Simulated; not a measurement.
FePt (Tetraferroplatinum):

```
CELL_PARAMETERS angstrom
2.72350 0.00000 0.00000
0.00000 2.72350 0.00000
0.00000 0.00000 3.72000
ATOMIC_POSITIONS crystal
Pt 0.50000 0.50000 0.50000
Fe 0.00000 0.00000 0.00000
```

Program: an electronic-structure code. Alike in all runs: task single point; level PBE; potentials or basis built-in PAW; spin collinear, ferromagnetic start; cell as given; k mesh 8 × 8 × 6; cutoff (eV) 420; smearing fermi-dirac 0.05 eV.

Problem. Order these runs on this cell by their pressure, lowest first.
A. fixed moment (μB) 6.0
B. fixed moment (μB) 4.5
C. fixed moment (μB) 1.5
D. fixed moment (μB) 3.0
E. fixed moment (μB) 3.8

Solution. C (-8.1 GPa), D (1.1 GPa), E (8.3 GPa), B (16.2 GPa), A (42.0 GPa).

Caveats: the total moment is fixed, so each spin has its own Fermi level; the thresholds are loose for stress; the pressure on the cell as given is tens of GPa (some runs).

Time and hardware: 5 timed runs behind this (PBE single point; inputs of 2 atoms) needed 2.2 to 3 s of wall time each (median 2.6 s), on 2 threads of Arm Neoverse V2. The hosts were shared, and the program was a development build.
